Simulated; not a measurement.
Equation of state of NiH

```cif
data_structure
_symmetry_space_group_name_H-M 'Fm-3m'
_symmetry_Int_Tables_number 225
_cell_length_a 3.6773
_cell_length_b 3.6773
_cell_length_c 3.6773
_cell_angle_alpha 90.000
_cell_angle_beta 90.000
_cell_angle_gamma 90.000
_cell_volume 49.73
loop_
_atom_site_label
_atom_site_type_symbol
_atom_site_symmetry_multiplicity
_atom_site_Wyckoff_symbol
_atom_site_fract_x
_atom_site_fract_y
_atom_site_fract_z
_atom_site_occupancy
Ni1 Ni 4 a 0.00000 0.00000 0.00000 1
H1 H 4 b 0.50000 0.00000 0.00000 1
```

The runs use the primitive cell with vectors (0.000, 1.839, 1.839), (1.839, 0.000, 1.839), (1.839, 1.839, 0.000) Å, to which the k mesh refers.

The structure is cubic, space group Fm-3m (No. 225). Conventional cell: a = 3.677 Å, b = 3.677 Å, c = 3.677 Å, α = 90.00°, β = 90.00°, γ = 90.00°. Ni (site symmetry m-3m) is surrounded by 6 H at 1.84 Å. H (site symmetry m-3m) is surrounded by 6 Ni at 1.84 Å.

The cell is the one relaxed in the Materials Project (mp-24719), not relaxed further here; entries there can be hypothetical.

Spin polarisation is left out, and whether a magnetic state lies lower isn't shown here.

Levels of theory: DFT, LDA, all-electron LAPW, scalar-relativistic; DFT, LDA, PAW with the program's default frozen-core files, scalar-relativistic.

For LAPW: a Γ-centred 15×15×15 k mesh, Fermi–Dirac smearing of 0.05 eV, basis error target 0.5 meV/atom, no spin polarisation. PAW takes a cutoff of 420 eV at this cell (files made with PBE, cores remade for this functional). The runs share mesh, smearing and spin set-up. Plane-wave (PAW) pressures include the program's estimate of the Pulay term.

The cell above is scaled evenly, with fractional coordinates and shape held.

Question: Estimate the equilibrium volume and bulk modulus that all-electron LAPW gives for this fixed shape.

Answer: V0 = 6.00 Å³/atom, B0 = 242 GPa, B0′ = 4.5, from a third-order Birch–Murnaghan fit to these pressures:
| V/V(cell) | V (Å³/atom) | P, LAPW (GPa) | P, PAW (GPa) |
| --- | --- | --- | --- |
| 0.9405 | 5.846 | 6.85 | 6.93 |
| 0.9800 | 6.092 | -3.39 | -3.32 |
| 1.0000 | 6.216 | -7.76 | -7.69 |
| 1.0200 | 6.340 | -11.66 | -11.60 |
| 1.0600 | 6.589 | -18.26 | -18.20 |

PAW's V0 lies 0.03 % from the all-electron value and its B0 0.0 %. Symmetry fixes shape and coordinates here, so this is the relaxed modulus.

Run times: 10 timed runs behind this (inputs of 2 atoms) needed 3.5 to 23 s of wall time each (median 17 s), on one thread (processor not recorded). The program was a development build.
